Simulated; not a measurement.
The cell is the one relaxed in the Materials Project (mp-1062), not relaxed further here; entries there can be hypothetical.

An input for CeMg: DFT, r2SCAN, all-electron PAW with datasets made for the crystal, scalar-relativistic.

```yaml
crystal:
  lattice:
    - [3.838722, 0.0, 0.0]
    - [0.0, 3.838722, 0.0]
    - [0.0, 0.0, 3.838722]
  atoms:
    - { symbol: Ce, position: [0.5, 0.5, 0.5] }
    - { symbol: Mg, position: [0.0, 0.0, 0.0] }
kpoints:
  mp_grid: { grid: [10, 10, 10] }
  band_path:
    path:
      - [0.0, 0.0, 0.0]
      - [0.0, 0.5, 0.0]
      - [0.5, 0.5, 0.0]
      - [0.0, 0.0, 0.0]
      - [0.5, 0.5, 0.5]
      - [0.0, 0.5, 0.0]
      - [0.5, 0.5, 0.5]
      - [0.5, 0.5, 0.0]
    npoints: 8
scf:
  occupations: { method: fermi_dirac, width: 0.03 }
hamiltonian:
  xc: r2scan
  pseudopotentials: { kind: all_electron, datasets: crystal }
output:
  forces: true
  stress: true
  eigenvalues: true
  efg: { contact_densities: true }
```

Set-up and iterations as logged by the program (the results part is left out, to be predicted):

```
hamiltonian.pseudopotentials.datasets: crystal makes datasets for this crystal and solves the spheres of its atoms anew in each pass: cutoff 240.0 eV, the density's 1680.0 eV; for an error of 0.50 meV an atom under PBE, 1.0 meV for the cell; an energy difference from a run of another recipe may be off by several times the error for the cell, under r2SCAN by more, where some 0.1 meV an atom stays at smaller errors; Mg in spheres of 1.376 Å, 10 of its electrons in bands; Ce in spheres of 1.376 Å, 12 of its electrons in bands
band count auto-derived: 23 (N_el = 22.0; filled up to band 11; 15 by the electrons, moments and atoms)
Engine: dft
Pseudopotentials: kind: all_electron
Pseudopotential: Ce, paw, valence charge 12, recommended cutoff 240 eV (normal), Koelling and Harmon's equation, gaussian nucleus
Pseudopotential: Mg, paw, valence charge 10, recommended cutoff 240 eV (normal), Koelling and Harmon's equation, gaussian nucleus
Functional definition: r2SCAN
  parameter k0 = 0.174
  parameter k1 = 0.065
  parameter a1 = 4.9479
  exchange = r2scan_x(k0 = k0, k1 = k1, a1 = a1)
  correlation = r2scan_c
Crystal: 2 atoms, lattice volume = 56.567 Å³
Basis set: ecut = 240 eV, 461 PW (Γ), exchange–correlation on 81×81×81 points (27 copies of the dense FFT grid, shifted against one another)
Bands: 23, of which v1, the nominal top of the filled ones, is band 11 counted from 1 (10 counted from 0)
Symmetry: 48 space group operations
Space group: Pm-3m (ITA 221), of the structure as read, at distance tolerance 3.8e-5 Å
k-points: 56 of 1000
Non-local potential: Ce, projectors of the file, l = 0: 2, l = 1: 2, l = 2: 1, l = 3: 2
Non-local potential: Mg, projectors of the file, l = 0: 3, l = 1: 3
PAW form: soft (Blöchl's): semilocal exchange-correlation on the pseudo side does not see the compensation charge
PAW one-centre angular grid: Ce, 2702 points (default); XC on its mesh's 1849 points in the sphere
PAW one-centre angular grid: Mg, 302 points (default); XC on its mesh's 2015 points in the sphere
Initial density: superposition of atomic densities (neutral atoms: chi_scale 0, normalization atom)
Initial wavefunctions: pseudopotential atomic-orbital guess
Functional: x = r2scan, c = r2scan; τ floored in thin density (d = 2e-4 eV/Å³)
iter 1 solved again at ethr=1.77e-2 eV; its pass at ethr=1.00e-1 eV (dr2=3.88e0 eV) is discarded
SCF iter   1: F=—  HF=-246582.755400 eV  |F-HF|=—  |Δ(HF+E_count)|=         —  Δρ=2.60e-2  dr2=3.91e-1  dr2_τ=7.68e-3  ethr=1.77e-2  ⟨swp⟩=2.1  Hψ=6692  notcnv=0
SCF iter   2: F=—  HF=-246582.434144 eV  |F-HF|=—  |Δ(HF+E_count)|=   3.21e-1  Δρ=1.66e-2  dr2=1.74e-1  dr2_τ=2.81e-4  ethr=1.78e-3  ⟨swp⟩=3.0  Hψ=2716  notcnv=0  defer=2
SCF iter   3: F=—  HF=-246582.217458 eV  |F-HF|=—  |Δ(HF+E_count)|=   2.17e-1  Δρ=3.51e-3  dr2=1.08e-2  dr2_τ=1.20e-3  ethr=7.92e-4  ⟨swp⟩=3.4  Hψ=4368  notcnv=0  defer=2
SCF iter   4: F=—  HF=-246582.218600 eV  |F-HF|=—  |Δ(HF+E_count)|=   1.14e-3  Δρ=2.04e-3  dr2=4.07e-3  dr2_τ=2.27e-6  ethr=4.89e-5  ⟨swp⟩=2.1  Hψ=2535  notcnv=0  defer=2
SCF iter   5: F=—  HF=-246582.222776 eV  |F-HF|=—  |Δ(HF+E_count)|=         —  Δρ=6.19e-3  dr2=5.52e-3  dr2_τ=2.03e-4  ethr=1.85e-5  ⟨swp⟩=2.7  Hψ=3127  notcnv=0  defer=1
Mixer restart at iter 5: flushing history
iteration 5: the lowest order of the open f orbitals that was found in this iteration's bands is taken; no other order was found there
SCF iter   6: F=—  HF=-246582.274891 eV  |F-HF|=—  |Δ(HF+E_count)|=   5.21e-2  Δρ=1.83e-3  dr2=1.18e-3  dr2_τ=2.54e-6  ethr=1.85e-5  ⟨swp⟩=3.1  Hψ=2770  notcnv=0  defer=1
SCF iter   7: F=—  HF=-246582.272358 eV  |F-HF|=—  |Δ(HF+E_count)|=   2.53e-3  Δρ=5.94e-4  dr2=2.27e-4  dr2_τ=1.41e-5  ethr=5.37e-6  ⟨swp⟩=3.0  Hψ=2954  notcnv=0  defer=1
SCF iter   8: F=—  HF=-246582.271384 eV  |F-HF|=—  |Δ(HF+E_count)|=   9.74e-4  Δρ=3.67e-4  dr2=1.04e-4  dr2_τ=9.06e-6  ethr=1.03e-6  ⟨swp⟩=3.1  Hψ=3106  notcnv=0  defer=1
SCF iter   9: F=—  HF=-246582.270831 eV  |F-HF|=—  |Δ(HF+E_count)|=   5.53e-4  Δρ=2.67e-4  dr2=5.46e-5  dr2_τ=3.36e-6  ethr=4.71e-7  ⟨swp⟩=3.1  Hψ=2345  notcnv=0  defer=1
SCF iter  10: F=—  HF=-246582.270394 eV  |F-HF|=—  |Δ(HF+E_count)|=         —  Δρ=2.31e-3  dr2=3.78e-3  dr2_τ=5.97e-6  ethr=2.48e-7  ⟨swp⟩=3.8  Hψ=2632  notcnv=0  defer=2
Mixer restart at iter 10: flushing history
SCF iter  11: F=—  HF=-246582.276571 eV  |F-HF|=—  |Δ(HF+E_count)|=   6.18e-3  Δρ=1.06e-2  dr2=7.60e-2  dr2_τ=2.66e-5  ethr=2.48e-7  ⟨swp⟩=4.3  Hψ=3651  notcnv=0  defer=2  recentre
SCF iter  12: F=—  HF=-246582.270163 eV  |F-HF|=—  |Δ(HF+E_count)|=   6.41e-3  Δρ=1.27e-3  dr2=1.15e-3  dr2_τ=4.38e-9  ethr=2.48e-7  ⟨swp⟩=4.3  Hψ=3531  notcnv=0
SCF iter  13: F=—  HF=-246582.270082 eV  |F-HF|=—  |Δ(HF+E_count)|=   8.15e-5  Δρ=2.52e-4  dr2=4.87e-5  dr2_τ=5.37e-8  ethr=2.48e-7  ⟨swp⟩=3.2  Hψ=3083  notcnv=0  defer=2
SCF iter  14: F=—  HF=-246582.270090 eV  |F-HF|=—  |Δ(HF+E_count)|=   8.35e-6  Δρ=1.49e-4  dr2=1.62e-5  dr2_τ=3.08e-9  ethr=2.21e-7  ⟨swp⟩=2.0  Hψ=2005  notcnv=0  defer=1
iter 15 solved again at ethr=4.94e-9 eV; its pass at ethr=7.34e-8 eV (dr2=1.09e-6 eV) is discarded
SCF iter  15: F=—  HF=-246582.270090 eV  |F-HF|=—  |Δ(HF+E_count)|=   5.59e-7  Δρ=4.37e-5  dr2=1.27e-6  dr2_τ=1.33e-9  ethr=4.94e-9  ⟨swp⟩=3.4  Hψ=4153  notcnv=0
eigensolver tolerance schedule calibrated: the retry pair's looser diagonalisation under-reported the residual by θ = 0.14 (0.12/decade); ethr = c·dr2/N_el runs at the constant in force after the calibration composes with the one it found (an armed cap, an earlier calibration), c = 7.0e-2
SCF iter  16: F=—  HF=-246582.270090 eV  |F-HF|=—  |Δ(HF+E_count)|=   6.98e-8  Δρ=1.80e-5  dr2=2.23e-7  dr2_τ=1.79e-10  ethr=4.00e-9  ⟨swp⟩=2.2  Hψ=2015  notcnv=0
SCF iter  17: F=-246582.270090 eV  HF=-246582.270090 eV  |F-HF|=2.99e-8  |Δ(HF+E_count)|=  3.78e-10  Δρ=6.54e-6  dr2=3.18e-8  dr2_τ=5.38e-11  ethr=7.04e-10  ⟨swp⟩=2.1  Hψ=2006  notcnv=0
```

Semilocal functionals without a Hubbard term describe localised f shells poorly; where the shell is localised, the real material differs.

Q: What pressure will this run report?

A: -0.67 GPa (positive in compression).

Q: Is there a band gap?

A: None at this level of theory (metallic, semimetallic, or a small gap that the functional closes).

The run behind this (2 atoms in its input) took 38 s of wall time on one thread (processor not recorded). The program was a development build.
